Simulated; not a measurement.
# Bi2Pd (Urvantsevite): the cost of one run

Method: DFT PBE, scalar-relativistic, plane waves, PAW.

1 further run of the same task is left out (set aside as unsound or not needed).

### 1 The system as given

It takes space group I4/mmm (No. 139, tetragonal). Conventional cell: a = 3.416 Å, b = 3.416 Å, c = 13.100 Å, α = 90.00°, β = 90.00°, γ = 90.00°. Around Bi (site symmetry 4mm) lie 4 Pd at 3.00 Å and 5 Bi at 3.42 to 3.55 Å. Pd (site symmetry 4/mmm) is surrounded by 8 Bi at 3.00 Å and 4 Pd at 3.42 Å.

Structure file:

```cif
data_structure
_symmetry_space_group_name_H-M 'P 1'
_symmetry_Int_Tables_number 1
_cell_length_a 6.9814
_cell_length_b 6.9814
_cell_length_c 6.9814
_cell_angle_alpha 151.679
_cell_angle_beta 151.679
_cell_angle_gamma 40.483
_cell_volume 76.43
loop_
_atom_site_label
_atom_site_type_symbol
_atom_site_fract_x
_atom_site_fract_y
_atom_site_fract_z
_atom_site_occupancy
Bi1 Bi 0.36438 0.36438 0.00000 1
Bi2 Bi 0.63562 0.63562 0.00000 1
Pd1 Pd 0.00000 0.00000 0.00000 1
```

This cell was relaxed beforehand with the same method: volume 25.48 Å³/atom, gap on the mesh none (metal).

### 2 Tight relaxation for the response runs, with the smearing for a metal

Response functions are second derivatives at a minimum, so forces and stress are first brought close to zero on the mesh and occupations that the response runs use.

File input.yaml:

```yaml
crystal:
  lattice:
    - [-1.7079365526, 1.7079365526, 6.5502337366]
    - [1.7079365526, -1.7079365526, 6.5502337366]
    - [1.7079365526, 1.7079365526, -6.5502337366]
  atoms:
    - { symbol: Bi, position: [0.3643830463, 0.3643830463, 0.0] }
    - { symbol: Bi, position: [0.6356169537, 0.6356169537, 0.0] }
    - { symbol: Pd, position: [0.0, 0.0, 0.0] }
basis:
  ecutwfc: 420
kpoints:
  mp_grid: { grid: [18, 18, 18] }
hamiltonian:
  xc: pbe
scf:
  occupations: { method: fermi_dirac, width: 0.15 }
output:
  forces: true
  stress: true
  eigenvalues: true
  write_density: true
  write_potential: true
  elf: true
  volumetric_format: npy
relax:
  adjacent_minimum: "off"
  f_tol: 0.001
  max_steps: 60
  cell: { stress_tol: 0.01 }
```

Started as:

```bash
dft run input.yaml --threads 1 --pin off --max-ram 2560MiB --backend cpu --events-out ev --progress --plain --runs-dir out
```

**Question.** How long does this run take on 1 thread of Arm Neoverse N1, shared host, and how much memory does it need?

About 8.7 min, with a peak of 1 GiB.
